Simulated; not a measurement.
Cell and atoms are relaxed with the symmetry kept. Start:

```
CELL_PARAMETERS angstrom
1.98582 1.14651 6.54800
-1.98582 1.14651 6.54800
0.00000 -2.29303 6.54800
ATOMIC_POSITIONS crystal
Te 0.60052 0.60052 0.60052
Te 0.39948 0.39948 0.39948
Pt 0.87071 0.87071 0.87071
Pt 0.12929 0.12929 0.12929
```

These are results of DFT PBE, scalar-relativistic, plane waves, PAW, not measurements.

Settings: cutoff 420 eV, Γ-centred mesh 12×12×12 on the computed 4-atom cell, Gaussian smearing of 0.10 eV; no spin polarisation.

What does it relax to?

The volume goes up by 1.56 Å³/atom to 23.92 Å³/atom, and the energy falls by 18.2 meV/atom. Final structure:
```
Te Pt
1.0
     2.00834    1.15951    6.84721
    -2.00834    1.15951    6.84721
     0.00000   -2.31903    6.84721
Te Pt
2 2
Direct
  0.59618 0.59618 0.59618
  0.40382 0.40382 0.40382
  0.86934 0.86934 0.86934
  0.13066 0.13066 0.13066
```

Course of the relaxation (steps run on the plane waves of an earlier cell, and the basis is chosen afresh near the end, so energy and pressure can step there; trial steps that raised the energy were taken back; energies are free energies):

```csv
step,E − E_final (meV/atom),largest force component (eV/Å),P (GPa),V (Å³/atom)
1,18.2,0.015,4.24,22.36
2,11.4,0.066,-2.33,24.96
3,1.1,0.068,-0.25,24.06
4,0.6,0.069,-0.06,23.83
5,0.4,0.023,0.13,23.87
6,0.4,0.006,-0.01,23.91
7,0.4,0.001,0.00,23.92
8,0.0,0.001,-0.01,23.92
```

Spin–orbit coupling is left out, which can shift energies with elements as heavy as these.

The PBE cell relaxation behind this (4 atoms in its input) took 4.9 min of wall time on one thread (processor not recorded). Command: `dft run input.yaml --threads 1 --pin off --max-ram 2560MiB --backend cpu --events-out ev --progress --plain --runs-dir out`. The program was a development build.
